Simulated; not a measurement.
## How much do the gradients of NaSn2P3O12 depend on the method?

Cell: a Materials Project structure (computed, not necessarily an observed phase), atoms as given.

Space group R-3c:H (No. 167); a = 8.7552, c = 22.5506 Å, γ = 120.00°.

```
site  Wyckoff  site symmetry       x       y       z
  Na       6b            -3.  0.0000  0.0000  0.0000
  Sn      12c             3.  0.0000  0.0000  0.6458
   P      18e             .2  0.0405  0.3738  0.9167
 O13      36f              1  0.3551  0.5001  0.0811
 O25      36f              1  0.9804  0.7929  0.8069
```

One atom of each set is listed; the run and its k-mesh use a cell of 36 atoms with edges of 9.06, 9.06, 9.06 Å.

First run. The numbers come from a DFT calculation (PBE, plane waves and PAW, scalar-relativistic, 420 eV cutoff, Γ-centred 3×3×3 k-points, Fermi–Dirac smearing 0.02 eV).

```csv
site,V_zz (10²¹ V/m²),η
Na,-0.88,0.00
Sn,-0.29,0.00
P,0.80,0.06
O13,11.76,0.47
O25,12.86,0.21
```

Second run. The same atoms and settings, except that the functional is r2SCAN and the cutoff is 500 eV.

(1) Given the first result, estimate the second.

Answers

(1) 

| site | V_zz | η | change of V_zz |
| --- | --- | --- | --- |
| Na | -0.90 | 0.00 | -0.02 |
| Sn | -0.35 | 0.00 | -0.06 |
| P | 0.72 | 0.14 | -0.08 |
| O13 | 11.78 | 0.46 | +0.02 |
| O25 | 12.82 | 0.21 | -0.04 |

The largest change of V_zz is on P, from 0.80 to 0.72. The whole tensor moves most on O25, by 0.23 along its most changed direction. In per cent, |V_zz| changes by +2 on Na, -10 on P, 0 on O (all sites that start above 0.5). Isomer shifts (Sn against SnO₂, from the density at the nucleus and a line fitted to measured compounds for each functional; the lines scatter by about 0.1 mm/s, so smaller changes between functionals mean little): Sn -0.35 → -0.35 mm/s.

Without spin–orbit coupling (the program notes it for Sn) the gradients can shift by some per cent, and by up to a factor of two, as the program warns.
For the second run: At this cell the r2SCAN pressure is -5 GPa, so with r2SCAN the cell would shrink if it were relaxed. The entry's cell may itself be off. The largest force is 0.4 eV/Å, so the atoms aren't at the calculated equilibrium and relaxing them would move these values. With these PAW files V_zz is typically within 2 to 3 % of all-electron values, but misses above 10 % occur on Sn.

Run times: of two timed runs behind this (inputs of 36 atoms), the shorter took 32 s of wall time and the longer 57 s, on one thread of Intel Xeon 6975P-C (Granite Rapids). Launch command: `dft run input.yaml --threads 1 --pin off --max-ram 2560MiB --backend cpu --events-out ev --progress --plain --runs-dir out`. The hosts were shared, so the times are rough. The program was a development build.
